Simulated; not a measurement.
# TiS: LAPW beside PAW

The same cell of TiS is computed with LAPW, all electrons, PAW with frozen cores and all-electron PAW on datasets made for the crystal, to set the results side by side.

Method: DFT PBEsol, scalar-relativistic.

### Step 1. The system as given

It takes space group P-6m2 (No. 187, hexagonal). The conventional cell has a = 3.267 Å, b = 3.267 Å, c = 3.217 Å, α = 90.00°, β = 90.00°, γ = 120.00°. Ti (site symmetry -6m2) has 6 S at 2.48 Å as nearest neighbours. Around S (site symmetry -6m2) lie 6 Ti at 2.48 Å.

Structure file:

```cif
data_structure
_symmetry_space_group_name_H-M 'P-6m2'
_symmetry_Int_Tables_number 187
_cell_length_a 3.2672
_cell_length_b 3.2672
_cell_length_c 3.2171
_cell_angle_alpha 90.000
_cell_angle_beta 90.000
_cell_angle_gamma 120.000
_cell_volume 29.74
loop_
_atom_site_label
_atom_site_type_symbol
_atom_site_symmetry_multiplicity
_atom_site_Wyckoff_symbol
_atom_site_fract_x
_atom_site_fract_y
_atom_site_fract_z
_atom_site_occupancy
Ti1 Ti 1 e 0.66667 0.33333 0.00000 1
S1 S 1 b 0.00000 0.00000 0.50000 1
```

The file gives the conventional cell by its symmetry; the runs use the cell typed in the input.

Structure from a Materials Project entry, not relaxed further.

Atoms are numbered in the order of the input: Ti1, S2.

### Step 2. LAPW, all electrons

Input file input.yaml:

```yaml
crystal:
  lattice:
    - [3.2671707815, 0.0, 0.0]
    - [-1.6335853908, 2.8294528953, 0.0]
    - [0.0, 0.0, 3.21706211]
  atoms:
    - { symbol: Ti, position: [0.6666666667, 0.3333333333, 0.0] }
    - { symbol: S, position: [0.0, 0.0, 0.5] }
kpoints:
  mp_grid: { grid: [13, 13, 11] }
  band_path:
    path:
      - [0.0, 0.0, 0.0]
      - [0.5, 0.0, 0.0]
      - [0.3333333333, 0.3333333333, 0.0]
      - [0.0, 0.0, 0.0]
      - [0.0, 0.0, 0.5]
      - [0.5, 0.0, 0.5]
      - [0.3333333333, 0.3333333333, 0.5]
      - [0.0, 0.0, 0.5]
      - [0.5, 0.0, 0.5]
    npoints: 14
scf:
  occupations: { method: fermi_dirac, width: 0.05 }
hamiltonian:
  xc: pbesol
  pseudopotentials: { kind: all_electron, lapw: { basis_error: 0.00025 } }
output:
  forces: true
  stress: true
  eigenvalues: true
  populations: true
  dos: { projected: true, de: 0.2, e_range: [-14, 8] }
```

Command:

```bash
$ dft run input.yaml --threads 1 --pin off --max-ram 2048MiB --backend cpu --events-out ev --progress --plain --runs-dir out
```

What it wrote:

```text
Ti: projections on atomic orbitals take those of the free atom 1s2 2s2 2p6 3s2 3p6 3d2 4s2, of charge +0.00 (hamiltonian.pseudopotentials.projection_atoms)
S: projections on atomic orbitals take those of the free atom 1s2 2s2 2p6 3s2 3p4, of charge +0.00 (hamiltonian.pseudopotentials.projection_atoms)
LAPW: plane waves up to 8.652 Å⁻¹, error target 2.5e-4 eV per atom; small_component_spin mean_spin; S in spheres of 1.109 Å, 14 of its electrons in bands, Dirac shells []; Ti in spheres of 1.370 Å, 12 of its electrons in bands, Dirac shells []
Engine: dft
Pseudopotentials: kind: all_electron
Pseudopotential: Ti, LAPW, valence charge 12, Koelling and Harmon's equation, gaussian nucleus
Pseudopotential: S, LAPW, valence charge 14, Koelling and Harmon's equation, gaussian nucleus
Functional definition: PBEsol
  exchange = pbesol_x
  correlation = pbesol_c
Crystal: 2 atoms, lattice volume = 29.740 Å³
Basis set: ecut = 285.2210258370774 eV, 327 PW (Γ), exchange–correlation at level 2
Bands: 17, of which v1, the nominal top of the filled ones, is band 13 counted from 1 (12 counted from 0)
Symmetry: 12 space group operations
Space group: P-6m2 (ITA 187), of the structure as read, at distance tolerance 3.1e-5 Å
k-points: 126 of 1859 (time reversal used)
Non-local potential: Ti, projectors of the file, none
Non-local potential: S, projectors of the file, none
Initial density: superposition of atomic densities (chi_scale 0.1, normalization cell, long waves kept (reshape's long-wave potential 0.00 eV rms))
Initial wavefunctions: plane waves of lowest kinetic energy (no species holds an atomic orbital)
Functional: x = pbesol(κ = 0.804, μ = 0.12345679012345678), c = pbesol(β = 0.046)
iter 1 solved again at ethr=7.93e-4 eV; its pass at ethr=1.00e-1 eV (dr2=2.06e-1 eV) is discarded
SCF iter   1: F=—  HF=-34056.508695 eV  |F-HF|=—  |Δ(HF+E_count)|=         —  Δρ=2.62e-2  dr2=2.07e-1  ethr=7.93e-4  ⟨swp⟩=2.6  Hψ=15061  notcnv=0
preconditioner: auto → none  [metal: Δε(μ)=0.074 eV  Ē_g=8.504 eV  σ=0.050 eV  W_gap=0.35  n_scr=8 (ndim 8)  ℏωp=21.5 eV  f_vac=0.000  D(μ)=0.27/eV (n_scr^D=0)  sad-step TF]
SCF iter   2: F=—  HF=-34056.404899 eV  |F-HF|=—  |Δ(HF+E_count)|=   1.04e-1  Δρ=1.33e-2  dr2=6.66e-2  ethr=7.93e-4  ⟨swp⟩=3.0  Hψ=7028  notcnv=0
SCF iter   3: F=—  HF=-34056.365097 eV  |F-HF|=—  |Δ(HF+E_count)|=   3.98e-2  Δρ=8.18e-3  dr2=1.75e-2  ethr=2.56e-4  ⟨swp⟩=2.3  Hψ=6606  notcnv=0
iter 4 solved again at ethr=1.77e-6 eV; its pass at ethr=6.74e-5 eV (dr2=4.61e-4 eV) is discarded
SCF iter   4: F=—  HF=-34056.362827 eV  |F-HF|=—  |Δ(HF+E_count)|=         —  Δρ=1.23e-3  dr2=4.59e-4  ethr=1.77e-6  ⟨swp⟩=2.0  Hψ=10414  notcnv=0
the basis was enlarged: its passes take 1.8 MiB over the memory plan, 1 of 1 planned eigensolver slots
SCF iter   5: F=—  HF=-34056.362674 eV  |F-HF|=—  |Δ(HF+E_count)|=   1.53e-4  Δρ=2.00e-4  dr2=8.75e-6  ethr=1.77e-6  ⟨swp⟩=2.2  Hψ=6096  notcnv=0
SCF iter   6: F=—  HF=-34056.362674 eV  |F-HF|=—  |Δ(HF+E_count)|=   6.34e-7  Δρ=3.39e-5  dr2=3.18e-7  ethr=3.36e-8  ⟨swp⟩=2.9  Hψ=6216  notcnv=0
SCF iter   7: F=-34056.362674 eV  HF=-34056.362674 eV  |F-HF|=1.38e-9  |Δ(HF+E_count)|=   8.92e-8  Δρ=5.32e-6  dr2=6.16e-9  ethr=1.22e-9  ⟨swp⟩=2.2  Hψ=6096  notcnv=0
SCF 1 converged in 7 iterations: F = -34056.362674 eV  dr2 = 6.16e-9
NSCF: frozen V_eff on 113 k-points
SCF converged after 7 iterations
Free energy (F): -34056.362674 eV
Harris-Foulkes:  -34056.362674 eV  (|F-HF|=1.38e-9)
Internal energy: -34056.359667 eV  (E = F + TS)
E sigma→0 (E₀):  -34056.361170 eV
Entropy (-TS):   -0.003007 eV (-1.503 meV/atom)
Fermi energy:    14.261801 eV
--- Per-component energies (eV) ---
  E_band       = -1322.733641
  E_kinetic    = 34318.796644
  E_xc         = -1804.467749
  E_electrostatic = -66570.688562  (all electrons and nuclei)
  E_smearing   = -0.003007  (= −TS)
  E_closure    = 0.000000  (closes the sum)
  E_atoms      = -34041.518475  (free atoms, spherical and without spin; not in F)
  Σ components = -34056.362674   (vs F -34056.362674, Δ=0.00e0)
  Basis errors (estimates in eV, not in F): energy 7.0e-5 per atom: plane waves 5.9e-5 (3.2e-5 summed), levels above the bands 1.7e-36, relativity 4.7e-9, radial functions 1.1e-5, core shells 1.3e-7; eigenvalues (radial functions only) 4.9e-7; not estimated: angular momenta, meshes, grids; target (lapw.basis_error) 2.5e-4; muffin-tin radii S 1.109 Å, Ti 1.370 Å
--- Forces (eV/Å), atoms counted from 1 ---
  atom   1  Ti    -0.00000000     0.00000000    -0.00000000
  atom   2  S     -0.00000000     0.00000000     0.00000000
  max |Σ_I F_I| component: 7.86e-17 eV/Å
--- Stress (GPa, compression-positive) ---
       -5.319341       0.000000      -0.000000
        0.000000      -5.319341       0.000000
       -0.000000       0.000000      -5.938630
  P = ⅓ Tr σ = -5.5258 GPa (-55.258 kbar)
--- Band table (eV; the first three rows and the last of 126) ---
  k-point 0: bands = ["-191.9609", "-137.0190", "-137.0125", "-137.0125", "-42.7071", "-19.1323", "-18.9608", "-18.9608", "-1.4496", "11.1407", "11.1407", "11.5643", "12.1247", "15.5757", "15.5757", "16.9119", "16.9119"]
  k-point 1: bands = ["-191.9609", "-137.0190", "-137.0125", "-137.0125", "-42.7060", "-19.1479", "-18.9595", "-18.9595", "-1.3586", "10.5806", "11.1881", "11.1881", "12.9226", "15.2769", "15.2769", "17.0914", "17.0914"]
  k-point 2: bands = ["-191.9609", "-137.0190", "-137.0125", "-137.0125", "-42.7028", "-19.1894", "-18.9559", "-18.9559", "-1.1008", "9.2774", "11.3157", "11.3157", "13.8087", "14.7670", "14.7670", "17.2070", "17.2070"]
  k-point 125: bands = ["-191.9609", "-137.0190", "-137.0125", "-137.0125", "-42.6690", "-19.2597", "-19.0937", "-19.0585", "0.8863", "7.8831", "8.1411", "9.4976", "14.0685", "16.3688", "16.6187", "17.3413", "18.1628"]
--- Löwdin populations: 2 sites ---
  site symbol       q [e]
     0     Ti     21.5668
     1      S     16.2434
  spilling = 0.004995 (of n_electrons = 38.000000)
```

It took 27 s on 1 thread of Intel Xeon Platinum 8488C (Sapphire Rapids), shared host; peak memory 0.51 GiB.

In short: pressure -5.53 GPa; no gap.

Levels at the path's labelled points, in eV from the Fermi level:

```csv
point,band 10,band 11,band 12,band 13,band 14,band 15,band 16
Γ,-3.12,-3.12,-2.70,-2.14,1.31,1.31,2.65
M,-7.48,-3.71,-2.98,-1.83,0.84,2.16,2.26
K,-6.52,-5.87,-3.66,0.05,0.60,1.14,1.28
Γ,-3.12,-3.12,-2.70,-2.14,1.31,1.31,2.65
A,-7.90,-2.58,-2.58,-0.05,-0.05,1.74,1.87
L,-6.32,-6.19,-4.20,-0.62,2.04,2.28,2.42
H,-6.42,-6.15,-4.75,-0.13,2.11,2.36,3.29
A,-7.90,-2.58,-2.58,-0.05,-0.05,1.74,1.87
L,-6.32,-6.19,-4.20,-0.62,2.04,2.28,2.42
```

States per cell in windows of 1 eV (zero at the Fermi level; grid of 0.20 eV, so sharp peaks spill over the borders):

```csv
from,to,total,Ti 3d,S 3p
-10,-9,0.00,0.00,0.00
-9,-8,0.00,0.00,0.00
-8,-7,0.17,0.02,0.12
-7,-6,1.40,0.23,1.02
-6,-5,1.09,0.18,0.82
-5,-4,1.37,0.29,1.02
-4,-3,1.70,0.43,1.23
-3,-2,0.27,0.08,0.19
-2,-1,0.32,0.27,0.02
-1,0,1.66,1.39,0.06
0,1,0.97,0.90,0.03
1,2,2.37,2.01,0.19
2,3,3.08,2.49,0.35
3,4,1.40,0.94,0.37
```

### Step 3. PAW with frozen cores

input.yaml: that of step 2 with these lines changed.

```diff
@@ -26,3 +26,3 @@
   xc: pbesol
-  pseudopotentials: { kind: all_electron, lapw: { basis_error: 0.00025 } }
+  pseudopotentials: { kind: paw }
 output:
@@ -31,3 +31,9 @@
   eigenvalues: true
+  efg: { contact_densities: true }
   populations: true
+  bader: true
   dos: { projected: true, de: 0.2, e_range: [-14, 8] }
+  write_density: true
+  write_potential: true
+  elf: true
+  volumetric_format: npy
```

Command:

```bash
$ dft run input.yaml --threads 1 --pin off --max-ram 2048MiB --backend cpu --events-out ev --progress --plain --runs-dir out
```

What it wrote:

```text
[... 1 set-up line as earlier in the session ...]
Pseudopotentials: kind: paw
Pseudopotential: Ti, paw, valence charge 12, recommended cutoff 420 eV (normal)
Pseudopotential: S, paw, valence charge 6, recommended cutoff 420 eV (normal)
[... 3 set-up lines as earlier in the session ...]
Crystal: 2 atoms, lattice volume = 29.740 Å³
Basis set: ecut = 420 eV, 611 PW (Γ), exchange–correlation on 48×48×48 points (8 copies of the dense FFT grid, shifted against one another)
Bands: 13, of which v1, the nominal top of the filled ones, is band 9 counted from 1 (8 counted from 0)
[... 2 set-up lines as earlier in the session ...]
k-points: 126 of 1859 (time reversal used)
Non-local potential: Ti, projectors of the file, l = 0: 3, l = 1: 2, l = 2: 3, l = 3: 1
Non-local potential: S, projectors of the file, l = 0: 2, l = 1: 2, l = 2: 2
PAW form: soft (Blöchl's): semilocal exchange-correlation on the pseudo side does not see the compensation charge
PAW frozen core: Ti, regenerated for the run's functional, and the local potential with it (the file was generated under x = pbe(κ = 0.804, μ = 0.2195149727645171), c = pbe(β = 0.06672455060314922))
PAW frozen core: S, regenerated for the run's functional, and the local potential with it (the file was generated under x = pbe(κ = 0.804, μ = 0.2195149727645171), c = pbe(β = 0.06672455060314922))
PAW one-centre angular grid: Ti, 590 points (default); XC on 64 Gauss nodes
PAW one-centre angular grid: S, 110 points (default); XC on 64 Gauss nodes
Initial density: superposition of atomic densities (neutral atoms: chi_scale 0, normalization atom), corrected by the library's trained network
Initial wavefunctions: pseudopotential atomic-orbital guess
[... 1 set-up line as earlier in the session ...]
SCF iter   1: F=—  HF=-3362.070628 eV  |F-HF|=—  |Δ(HF+E_count)|=         —  Δρ=9.53e-3  dr2=2.39e-2  ethr=1.77e-3  ⟨swp⟩=5.0  Hψ=8873  notcnv=0
preconditioner: auto → none  [metal: Δε(μ)=0.031 eV  Ē_g=8.090 eV  σ=0.050 eV  W_gap=0.15  n_scr=8 (ndim 8)  ℏωp=21.5 eV  f_vac=0.000  D(μ)=0.32/eV (n_scr^D=0)  sad-step TF]
SCF iter   2: F=—  HF=-3362.064462 eV  |F-HF|=—  |Δ(HF+E_count)|=   6.17e-3  Δρ=4.76e-3  dr2=6.36e-3  ethr=1.33e-4  ⟨swp⟩=2.0  Hψ=3153  notcnv=0
SCF iter   3: F=—  HF=-3362.062863 eV  |F-HF|=—  |Δ(HF+E_count)|=   1.60e-3  Δρ=4.90e-4  dr2=3.74e-5  ethr=3.53e-5  ⟨swp⟩=2.5  Hψ=3008  notcnv=0
SCF iter   4: F=—  HF=-3362.062862 eV  |F-HF|=—  |Δ(HF+E_count)|=   9.04e-7  Δρ=7.98e-5  dr2=2.23e-6  ethr=2.08e-7  ⟨swp⟩=2.2  Hψ=2674  notcnv=0
iter 5 did not close the SCF: its close was put off for the readings that it lacked (scf_convergence_deferred on its scf_iter line)
SCF iter   5: F=-3362.062862 eV  HF=-3362.062862 eV  |F-HF|=1.12e-8  |Δ(HF+E_count)|=   2.26e-7  Δρ=1.43e-5  dr2=4.88e-8  ethr=1.24e-8  ⟨swp⟩=2.0  Hψ=2231  notcnv=0
SCF iter   6: F=-3362.062862 eV  HF=-3362.062862 eV  |F-HF|=2.86e-10  |Δ(HF+E_count)|=   1.09e-8  Δρ=1.75e-6  dr2=4.37e-10  ethr=2.71e-10  ⟨swp⟩=5.4  Hψ=8421  notcnv=0
SCF 1 converged in 6 iterations: F = -3362.062862 eV  dr2 = 4.37e-10
NSCF: frozen V_eff on 113 k-points
SCF converged after 6 iterations
Free energy (F): -3362.062862 eV
Harris-Foulkes:  -3362.062862 eV  (|F-HF|=2.86e-10)
Internal energy: -3362.059858 eV  (E = F + TS)
E sigma→0 (E₀):  -3362.061360 eV
Entropy (-TS):   -0.003004 eV (-1.502 meV/atom)
Fermi energy:    13.448514 eV
--- Per-component energies (eV) ---
  E_band       = -131.358512
  E_kinetic    = 382.926988
  E_local      = -929.100558  (includes V_loc(G=0)·N_el)
  E_nonlocal   = 37.343656
  E_hartree    = 382.514104
  E_xc         = -195.163279
  E_vxc        = -212.062275  (∫ρ·V_xc dr)
  E_paw        = -1606.758995  (= ΣΔE_a)
  E_vpaw       = -175.494682  (= ΣTr[D̂ρ^β])
  E_aug_tail   = 0.000112  (compensation charges beyond the density's cutoff)
  E_ewald      = -1434.023219
  E_core_change = 0.201334  (= ΣΔE_core)
  E_smearing   = -0.003004  (= −TS)
  E_closure    = 0.000000  (closes the sum)
  Σ components = -3362.062862   (vs F -3362.062862, Δ=0.00e0)
--- Forces (eV/Å), atoms counted from 1 ---
  atom   1  Ti    -0.00000000     0.00000000    -0.00000000
  atom   2  S      0.00000000     0.00000000    -0.00000000
  max |Σ_I F_I| component: 5.55e-17 eV/Å
--- Stress (GPa, compression-positive) ---
       -5.328672       0.000000      -0.000000
        0.000000      -5.328672       0.000000
       -0.000000       0.000000      -5.955101
  P = ⅓ Tr σ = -5.5375 GPa (-55.375 kbar)
--- PAW observables at the nuclei: V_zz in 10²¹ V/m², potentials from the cell's mean, atoms counted from 1 ---
  atom   1  Ti V_zz =    +0.562128   η = 0.0000   by run symmetry: allowed
            electrostatic potential = -2530.936571 V   contact ρ = 56634.419669 e/Å³
  atom   2  S  V_zz =    +0.617991   η = 0.0000   by run symmetry: allowed
            electrostatic potential = -1637.886610 V   contact ρ = 19697.388684 e/Å³
--- Band table (eV; the first three rows and the last of 126) ---
  k-point 0: bands = ["-43.5205", "-19.9460", "-19.7719", "-19.7719", "-2.2642", "10.3271", "10.3271", "10.7500", "11.3105", "14.7618", "14.7618", "16.0987", "16.0987"]
  k-point 1: bands = ["-43.5194", "-19.9615", "-19.7706", "-19.7706", "-2.1732", "9.7665", "10.3745", "10.3745", "12.1082", "14.4632", "14.4632", "16.2782", "16.2782"]
  k-point 2: bands = ["-43.5162", "-20.0031", "-19.7670", "-19.7670", "-1.9152", "8.4636", "10.5021", "10.5021", "12.9942", "13.9534", "13.9534", "16.3937", "16.3937"]
  k-point 125: bands = ["-43.4825", "-20.0734", "-19.9049", "-19.8696", "0.0736", "7.0698", "7.3277", "8.6834", "13.2550", "15.5548", "15.8053", "16.5292", "17.3499"]
--- Löwdin populations: 2 sites ---
  site symbol       q [e]
     0     Ti     11.5940
     1      S      6.2090
  spilling = 0.010948 (of n_electrons = 18.000000)
--- Bader charges: 2 sites ---
  site symbol  charge [e]  shift [e]
     0     Ti      1.2674     0.0004
     1      S     -1.2674     0.0004
  estimated error of the sums over rays = 6.1e-4 e
```

It took 15 s on 1 thread of Intel Xeon Platinum 8488C (Sapphire Rapids), shared host; peak memory 0.52 GiB.

This run gives: pressure -5.54 GPa; no gap; Vzz Ti1 0.56 (η = 0.00), S2 0.62 (η = 0.00) (10²¹ V/m²).

```csv
atom,Bader charge (e),basin volume (Å³)
Ti1,+1.27,10.97
S2,-1.27,18.76
```

Density in a lattice plane of the grid's cell (edges 3.27 and 3.22 Å, at 0.000 of the third edge), which holds S.

Ten even steps from '0' (0.05 e/Å³) to '9' (1.13 e/Å³):
```
111111111223332211111111
221111111222222211111112
333222111111111111122233
554433221111111112233445
776654322111111122345667
999875432111011123457899
999987532111011123578999
578998643211011234689987
136898743211011234789863
025898753211011235789852
136898743211011234789863
578998643211011234689987
999987532111011123578999
999875432111011123457899
776654322111111122345667
554433221111111112233445
333222111111111111122233
221111111222222211111112
111111111223332211111111
111111112233333221111111
```
Columns run along the first of these edges and rows up along the second, over one cell in 24 and 20 even steps from the bottom left corner. Atoms in the plane (fractional): S at (1.00, 0.50).

ELF in the same plane.

Ten even steps from '0' (0.01) to '9' (0.84):
```
222211111122222111111222
444432211111111111223444
776654321111111112345667
988886532110001123568888
999998753210001235789999
999999975311111357999999
678999987421112478999987
235799997532123579999753
002589998632123689998520
002589998632123689998520
002589998632123689998520
235799997532123579999753
678999987421112478999987
999999975311111357999999
999998753210001235789999
988886532110001123568888
776654321111111112345667
444432211111111111223444
222211111122222111111222
111111111122322111111111
```
Columns run along the first of these edges and rows up along the second, over one cell in 24 and 20 even steps from the bottom left corner. Atoms in the plane (fractional): S at (1.00, 0.50).

Both are smooth fields of the valence electrons: close to the nuclei they are not physical.

The highest ELF values outside the cores: 0.87 beside S, off the lines to its neighbours, 0.8 Å from S; 0.86 on the S–Ti line, 0.8 Å from S; 0.63 between the atoms, 1.8 Å from Ti.

### Step 4. All-electron PAW on datasets made for the crystal

input.yaml: that of step 3 with these lines changed.

```diff
@@ -21,3 +21,3 @@
       - [0.5, 0.0, 0.5]
-    npoints: 14
+    npoints: 8
 scf:
@@ -26,3 +26,3 @@
   xc: pbesol
-  pseudopotentials: { kind: paw }
+  pseudopotentials: { kind: all_electron, datasets: crystal }
 output:
@@ -32,8 +32 @@
   efg: { contact_densities: true }
-  populations: true
-  bader: true
-  dos: { projected: true, de: 0.2, e_range: [-14, 8] }
-  write_density: true
-  write_potential: true
-  elf: true
-  volumetric_format: npy
```

Command:

```bash
$ dft run input.yaml --threads 1 --pin off --max-ram 2048MiB --backend cpu --events-out ev --progress --plain --runs-dir out
```

What it wrote, shortened:

```text
[...]
band count auto-derived: 11 (N_el = 10.0; filled up to band 5; 9 by the electrons, moments and atoms)
[...]
[... 1 set-up line as earlier in the session ...]
Pseudopotential: Ti, paw, valence charge 12, recommended cutoff 320 eV (normal), Koelling and Harmon's equation, gaussian nucleus
Pseudopotential: S, paw, valence charge 6, recommended cutoff 320 eV (normal), Koelling and Harmon's equation, gaussian nucleus
[... 1 set-up line as earlier in the session ...]
[...]
Crystal: 2 atoms, lattice volume = 29.740 Å³
Basis set: ecut = 320 eV, 405 PW (Γ), exchange–correlation on 40×40×40 points (8 copies of the dense FFT grid, shifted against one another)
Bands: 11, of which v1, the nominal top of the filled ones, is band 5 counted from 1 (4 counted from 0)
[... 2 set-up lines as earlier in the session ...]
k-points: 126 of 1859 (time reversal used)
[...]
--- Forces (eV/Å), atoms counted from 1 ---
  atom   1  Ti    -0.00000000     0.00000000    -0.00000000
  atom   2  S     -0.00000000     0.00000000    -0.00000000
[...]
--- Stress (GPa, compression-positive) ---
       -5.320428       0.000000      -0.000000
        0.000000      -5.320428       0.000000
       -0.000000       0.000000      -5.940283
  P = ⅓ Tr σ = -5.5270 GPa (-55.270 kbar)
  It holds what live shells' own plane waves past their cutoff add
--- PAW observables at the nuclei: V_zz in 10²¹ V/m², potentials from the cell's mean, atoms counted from 1 ---
  atom   1  Ti V_zz =    +0.679551   η = 0.0000   by run symmetry: allowed
            electrostatic potential = -2529.510101 V   contact ρ = 56681.363593 e/Å³
  atom   2  S  V_zz =    +0.611889   η = 0.0000   by run symmetry: allowed
            electrostatic potential = -1636.400701 V   contact ρ = 19715.323308 e/Å³
--- Band table (eV; the first three rows and the last of 126) ---
  k-point 0: bands = ["-1.4495", "11.1407", "11.1407", "11.5643", "12.1247", "15.5756", "15.5756", "16.9119", "16.9119"]
[...]
```

Wall time 20 s (1 thread of Intel Xeon Platinum 8488C (Sapphire Rapids), shared host); peak memory 0.69 GiB.

This run gives: pressure -5.53 GPa; no gap; Vzz Ti1 0.68 (η = 0.00), S2 0.61 (η = 0.00) (10²¹ V/m²).

```csv
atom,contact density (e/Å³)
Ti1,56681.36
S2,19715.32
```

### Step 5. Comparison

```
          method  pressure (GPa)  Vzz Ti1 (10²¹ V/m²)  Vzz S2 (10²¹ V/m²)  SCF cycles, all passes
            LAPW           -5.53                    –                   –                       7
             PAW           -5.54                 0.56                0.62                       6
crystal datasets           -5.53                 0.68                0.61                       9
```

### Step 6. Results

| quantity | value |
| --- | --- |
| pressure | LAPW -5.53, PAW -5.54, crystal datasets -5.53 GPa |
| gap (LAPW) | none |
| Bader charges (PAW) | Ti1 +1.27, S2 -1.27 e |
| highest ELF (PAW) | 0.87, 0.84 Å from S |

What this shows: At this geometry the cell is under tension of 5.5 GPa, so it would shrink if let go. Bands reach the Fermi level, so no gap opens at this level of theory, which can close a small real gap. Within 0.3 eV of the Fermi level the largest projected share is Ti 3d (98 %). The projection holds only the free atom's occupied shells (Ti 4s, Ti 3d, S 3s, S 3p in this range). The field gradient at Ti1, the largest by crystal datasets, is 0.56 by PAW and 0.68 by crystal datasets (10²¹ V/m²); frozen cores can miss part of the core's response. PAW lies -0.01 GPa from LAPW in pressure. LAPW took about 1.8 times as long as PAW (27 s against 15 s, on a shared host and with the outputs that each input asks for).
